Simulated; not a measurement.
## Run record: ZrBr

The cell (4 atoms) is ZrBr as a measured crystal structure (space group R-3m). Sizeable forces remain on the atoms, so the positions aren't those of the computed minimum. Source: COD entry 4343762; it may be a high-temperature, high-pressure or metastable form.

These are results of DFT, PBE, PAW, plane waves, scalar-relativistic (development build ahead of 0.2.0), not measurements.

Input:

```yaml
crystal:
  lattice:
    - [1.75155139, 1.01125866, 9.357]
    - [-1.75155139, 1.01125866, 9.357]
    - [0.0, -2.02251733, 9.357]
  atoms:
    - { symbol: Zr, position: [0.2092, 0.2092, 0.2092] }
    - { symbol: Zr, position: [0.7908, 0.7908, 0.7908] }
    - { symbol: Br, position: [0.3917, 0.3917, 0.3917] }
    - { symbol: Br, position: [0.6083, 0.6083, 0.6083] }
hamiltonian:
  xc: pbe
  pseudopotentials: { kind: paw }
basis:
  ecutwfc: 250
kpoints:
  mp_grid: { grid: [6, 6, 6] }
scf:
  occupations: { method: fermi_dirac, width: 0.05 }
  lower_state_search: "off"
  max_iter: 70
output:
  forces: true
  stress: true
```

Launched as:
```sh
dft run input.yaml --threads 2 --pin off --max-ram 5120MiB --backend cpu --events-out ev --progress --plain --runs-dir out
```

Program output, abridged:

```
Warning: basis.ecutwfc = 250 eV is below the records' recommended 420 eV, and the density's cutoff is lower with it unless basis.ecutrho_ratio is high enough to keep the records' density cutoff: compare with a run at a higher cutoff
basis.fft_grid_basis auto: the FFT boxes are laid along the combinations [[1, 0, -1], [0, 1, -1], [0, 0, 1]] of the cell's own vectors, 3.503, 3.503 and 9.573 Å long. The dense box has 20×20×50 points. Along the cell's own vectors, as sized, it would have 50×50×50, 6.25 times as many. [...]
Pseudopotentials: kind: paw
Pseudopotential: Zr, paw, valence charge 12, recommended cutoff 420 eV (normal), Zr.paw
Pseudopotential: Br, paw, valence charge 7, recommended cutoff 420 eV (normal), Br.paw
Functional definition: PBE
Crystal: 4 atoms, lattice volume = 99.443 Å³
Basis set: ecut = 250 eV, 907 PW (Γ), FFT grids on a1−a3, a2−a3, a3, exchange–correlation on 40×40×100 points (8 copies of the dense FFT grid, shifted against one another)
Bands: 23, of which v1, the nominal top of the filled ones, is band 19 counted from 1 (18 counted from 0)
Symmetry: 12 space group operations
Space group: R-3m (ITA 166), of the structure as read, at distance tolerance 4.6e-5 Å
k-points: 32 of 216
Non-local potential: Zr, projectors of the file, l = 0: 3, l = 1: 2, l = 2: 2, l = 3: 2
Non-local potential: Br, projectors of the file, l = 0: 2, l = 1: 2, l = 2: 2
Initial density: superposition of atomic densities (neutral atoms: chi_scale 0, normalization atom), corrected by the library's trained network
Initial wavefunctions: pseudopotential atomic-orbital guess
Functional: x = pbe(κ = 0.804, μ = 0.2195149727645171), c = pbe(β = 0.06672455060314922)
SCF iter   1: F=—  HF=-13937.331291 eV  |F-HF|=—  |Δ(HF+E_count)|=         —  Δρ=6.70e-3  dr2=1.32e-2  ethr=1.77e-3  ⟨swp⟩=6.1  Hψ=3531  notcnv=0
preconditioner: auto → LDOS  [insulator: Δε(μ)=0.361 eV  Ē_g=7.657 eV  σ=0.050 eV  W_gap=0.65  n_scr=24 (ndim 8)  ℏωp=17.5 eV  f_vac=0.022  D(μ)=0.80/eV (n_scr^D=2)  ε∞_Penn≈6.2  β→1.0]
SCF iter   2: F=—  HF=-13937.340386 eV  |F-HF|=—  |Δ(HF+E_count)|=   9.10e-3  Δρ=1.63e-3  dr2=6.03e-3  ethr=3.48e-5  ⟨swp⟩=2.0  Hψ=1728  notcnv=0
SCF iter   3: F=—  HF=-13937.339966 eV  |F-HF|=—  |Δ(HF+E_count)|=   4.20e-4  Δρ=9.35e-4  dr2=5.74e-3  ethr=1.59e-5  ⟨swp⟩=3.0  Hψ=1414  notcnv=0
SCF iter   4: F=—  HF=-13937.339074 eV  |F-HF|=—  |Δ(HF+E_count)|=   8.92e-4  Δρ=3.00e-4  dr2=4.72e-4  ethr=1.51e-5  ⟨swp⟩=2.0  Hψ=888  notcnv=0
SCF iter   5: F=—  HF=-13937.338992 eV  |F-HF|=—  |Δ(HF+E_count)|=   8.19e-5  Δρ=9.08e-5  dr2=4.00e-5  ethr=1.24e-6  ⟨swp⟩=2.0  Hψ=923  notcnv=0
SCF iter   6: F=—  HF=-13937.339005 eV  |F-HF|=—  |Δ(HF+E_count)|=   1.29e-5  Δρ=1.26e-5  dr2=5.91e-7  ethr=1.05e-7  ⟨swp⟩=2.0  Hψ=1010  notcnv=0
SCF iter   7: F=-13937.339005 eV  HF=-13937.339005 eV  |F-HF|=1.58e-9  |Δ(HF+E_count)|=   1.09e-7  Δρ=2.50e-6  dr2=3.75e-9  ethr=2.63e-10  ⟨swp⟩=5.0  Hψ=2725  notcnv=0
SCF 1 converged in 7 iterations: F = -13937.339005 eV  dr2 = 3.75e-9
  greatest PAW one-centre occupation: 1.006 electrons in one spin orbital (limit 2), on the Zr atom at site 1 (counted from 0), in its partial waves of l = 0
SCF converged after 7 iterations
Free energy (F): -13937.339005 eV
Harris-Foulkes:  -13937.339005 eV  (|F-HF|=1.58e-9)
Internal energy: -13937.332625 eV  (E = F + TS)
E sigma→0 (E₀):  -13937.335815 eV
Entropy (-TS):   -0.006380 eV (-1.595 meV/atom)
Fermi energy:    10.368369 eV
--- Per-component energies (eV) ---
  E_band       = -274.814876
  E_kinetic    = 930.726687
  E_local      = -2464.801906  (includes V_loc(G=0)·N_el)
  E_nonlocal   = 301.054334
  E_hartree    = 865.663125
  E_xc         = -852.145482
  E_vxc        = -589.066709  (∫ρ·V_xc dr)
  E_paw        = -10401.507770  (= ΣΔE_a)
  E_vpaw       = -184.053983  (= ΣTr[D̂ρ^β])
  E_aug_tail   = 0.000337  (compensation charges beyond the density's cutoff)
  E_ewald      = -2316.321951
  E_smearing   = -0.006380  (= −TS)
  E_closure    = -0.000000  (closes the sum)
  Σ components = -13937.339005   (vs F -13937.339005, Δ=0.00e0)
--- Forces (eV/Å), atoms counted from 1 ---
  atom   1  Zr     0.00000000     0.00000000    -0.61129886
  atom   2  Zr     0.00000000    -0.00000000     0.61129886
  atom   3  Br     0.00000000     0.00000000    -0.32648232
  atom   4  Br     0.00000000    -0.00000000     0.32648232
  max |Σ_I F_I| component: 1.11e-16 eV/Å
--- Stress (GPa, compression-positive) ---
        2.354361       0.000000      -0.000000
        0.000000       2.354361      -0.000000
       -0.000000      -0.000000       2.968624
  P = ⅓ Tr σ = 2.5591 GPa (25.591 kbar)
```

One setting is poor on purpose (cutoff 250 eV), so the numbers aren't properties of the material.

The run took 1 s on 2 threads of Arm Neoverse V2, with other jobs on the host, peak memory 0.33 GiB.
